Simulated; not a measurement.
Crystal: Fe3RhN.

```
Rh Fe N
1.0
     3.83944    0.00000    0.00000
     0.00000    3.83944    0.00000
     0.00000    0.00000    3.83944
Rh Fe N
1 3 1
Direct
  0.00000 0.00000 0.00000
  0.50000 0.00000 0.50000
  0.50000 0.50000 0.00000
  0.00000 0.50000 0.50000
  0.50000 0.50000 0.50000
```

The cell comes from a database or a generator and needn't be the stable form of this composition.

Alike in all runs: program unnamed; functional PBE; potentials or basis built-in PAW; cutoff 420 eV (not typed: the program's choice for these potentials); k mesh 6 × 6 × 6; occupations fermi-dirac, width 0.05 eV.

The same cell was started in several ways:

```tsv
start	free energy over the lowest (meV/atom)	net moment (μB)	site or absolute moments (μB)	gap
collinear spin, ferromagnetic start of up to 3.75 μB; fixed moment 12	503.9	12.00	Rh +1.50; Fe +3.01; N +0.30	-
collinear spin, ferromagnetic start of up to 0.75 μB; fixed moment 2.4	164.1	2.40	Rh +0.03; Fe +0.79; N -0.04	-
collinear spin, ferromagnetic start of up to 3 μB; fixed moment 9.6	0.0	9.60	Rh +1.12; Fe +2.57; N +0.10	-
collinear spin, ferromagnetic start of up to 1.5 μB; fixed moment 4.8	85.0	4.80	Rh +0.26; Fe +1.47; N -0.04	-
collinear spin, ferromagnetic start of up to 2.25 μB; fixed moment 7.2	1.0	7.20	Rh +0.56; Fe +2.08; N +0.00	-
collinear spin, ferromagnetic start of up to 6 μB; fixed moment 19.2	4676.6	19.20	Rh +2.73; Fe +3.81; N +0.97	-
collinear spin, ferromagnetic start of up to 4.5 μB; fixed moment 14.4	1379.8	14.40	Rh +1.83; Fe +3.35; N +0.62	-
collinear spin, program default start; fixed moment 0	201.5	0.00	-	-
```

All polarised runs hold their moment fixed, so the table maps the energy against it. A still lower state may exist.

Caveats: the total moment is fixed, so each spin has its own Fermi level.

Run times: 8 timed runs behind this (PBE single point; inputs of 5 atoms) took 2.9 to 5.3 s of wall time each (median 3.9 s), on 2 threads of Arm Neoverse V2. Launch command: `dft run input.yaml --threads 2 --pin off --max-ram 5632MiB --backend cpu --events-out ev --progress --plain --runs-dir out`. The hosts were shared with other jobs. The program was a development build.
